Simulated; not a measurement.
Runs of the program on SiO2. The structure is trigonal, space group P3_221 (No. 154). Conventional cell: a = 4.917 Å, b = 4.917 Å, c = 5.432 Å, α = 90.00°, β = 90.00°, γ = 120.00°. Si (site symmetry 2) is surrounded by 4 O at 1.61 to 1.62 Å. Around O (site symmetry 1) lie 2 Si at 1.61 to 1.62 Å. The cell comes from a database or a generator and needn't be the stable form of this composition.

| task | level | cell | points for each segment of the path | gap on the mesh (eV) | pressure (GPa) | relaxed volume (Å³/atom) | largest force (eV/Å) |
| --- | --- | --- | --- | --- | --- | --- | --- |
| band structure | PBE | as given | 10 | 5.95 | 5.6 | - | 0.28 |
| band structure | LDA | as given | 10 | 5.71 | -1.9 | - | (a) |
| relaxation of cell and atoms | LDA | relaxed | - | 5.82 | 0.0 | 12.24 | - |
| relaxation of cell and atoms | PBE | relaxed | - | 5.68 | 0.0 | (b) | - |

Alike in all rows: potentials or basis built-in PAW; no spin polarisation; k mesh 6 × 6 × 5; cutoff (eV) 420; smearing fermi-dirac 0.05 eV.

Task: Fill in the values left out.

Result: (a) 0.06; (b) 13.36.

Caveats: the PAW data sets come from PBE, with cores solved anew for the run's functional, which leaves a small shift of forces and pressure (some runs); odd divisions of the mesh miss points on the zone boundary, where band edges often lie, so the gap on the mesh can be too wide (some runs); the plane-wave basis is chosen anew once the cell has moved, so the energies of steps on either side of that aren't comparable (some runs).

A k mesh can miss the band edges.

Wall times with 9 atoms in the input: LDA band structure, 16 s; PBE cell relaxation, 24 s; PBE band structure, 35 s; LDA cell relaxation, 63 s. They ran on 4 threads of various AMD EPYC and Arm Neoverse processors. Launch command: `dft run input.yaml --threads 4 --pin off --max-ram 11264MiB --backend cpu --events-out ev --progress --plain --runs-dir out`. Each time covers all that its run computed. The hosts were shared, and the program was a development build.
